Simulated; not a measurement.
Calculated gradients around a point defect for GaP with Zn replacing Ga

Defect: Zn replacing Ga, cell charge -1, 54 atoms; a supercell of GaP (zinc blende type, F-43m) built from a structure deposited in the COD, with the ions relaxed around the defect (PBE).

Space group F-43m (No. 216); a = 16.3515 Å.

| site | Wyckoff | site symmetry | x | y | z |
| --- | --- | --- | --- | --- | --- |
| Zn | 4a | -43m | 0.0000 | 0.0000 | 0.0000 |
| Ga2 | 48h | ..m | 0.1658 | 0.9984 | 0.1658 |
| Ga5 | 16e | .3m | 0.3330 | 0.8330 | 0.1670 |
| Ga9 | 16e | .3m | 0.6665 | 0.6665 | 0.3335 |
| Ga15 | 24f | 2.mm | 0.5000 | 0.6671 | 0.5000 |
| P28 | 16e | .3m | 0.0826 | 0.9174 | 0.0826 |
| P29 | 24g | 2.mm | 0.2500 | 0.9170 | 0.2500 |
| P33 | 48h | ..m | 0.5834 | 0.7505 | 0.4166 |
| P41 | 16e | .3m | 0.4166 | 0.5834 | 0.4166 |
| P54 | 4c | -43m | 0.7500 | 0.2500 | 0.7500 |

One atom of each set is listed; the run and its k-mesh use a cell of 54 atoms with edges of 11.56, 11.56, 11.56 Å.

Method: Kohn–Sham DFT, PBE, plane waves and PAW, scalar-relativistic, 420 eV cutoff, Γ-centred 2×2×2 k-points, Fermi–Dirac smearing 0.01 eV, cell charge -1.

Conventions: |V_zz| ≥ |V_yy| ≥ |V_xx|, η = (V_xx − V_yy)/V_zz, C_Q = eQV_zz/h.

Moments used: Q(67Zn) = 122.0 mb; Q(69Ga) = 171.0 mb. A dash for C_Q marks nuclei without such a moment.

Problem. What gradients do the nuclei at and around the defect feel?

Solution. The run is not spin-polarised.

```
site  atoms alike  distance (Å)  to the next image (Å)  V_zz (10²¹ V/m²)     η  C_Q (MHz)
  Zn            1          0.00                  11.56              0.00     –          0
 P28            4          2.34                   9.75             -3.63  0.00          –
 Ga2           12          3.83                   7.73             -1.96  0.37      -8.10
 P33           12          4.51                   8.07              0.25  0.86          –
Ga15            6          5.44                   8.62              0.34  0.90       1.39
 P29            6          5.94                   5.94             -0.50  0.69          –
 Ga5            4          6.68                   6.68              0.41  0.00       1.71
 P54            1          7.08                   7.08              0.00     –          –
```

The nearest sites are listed, then the nearest (where missing) and the farthest of each element: 8 of 10 sites, with |V_zz| up to 0.28 on the others.

In the pure host every site is cubic and has no gradient, so all of these come from the defect and its images.

The impurity has 4 P at 2.34 Å.

The defect repeats with the cell of 54 atoms, so it feels its images. P29, Ga5 and P54 lie about as near to a second image as to the first, so V_zz and η there (zeros too) aren't those beside a lone defect. The relaxation keeps the site symmetry -43m of the start, so the impurity can't leave its site; a start off the site could end lower. A uniform background compensates the cell's charge. Where η is near 1 the sign of V_zz means little.

Time and hardware: a run of the calculation behind this (54 atoms in its input) took 61 s (wall time) on 4 threads of Arm Neoverse V2, with a peak memory of 5.1 GiB. Command: `dft run input.yaml --threads 4 --pin off --max-ram 8192MiB --backend cpu --events-out ev --progress --plain --runs-dir out`. The machine was shared, so the time is rough. The program was a development build.
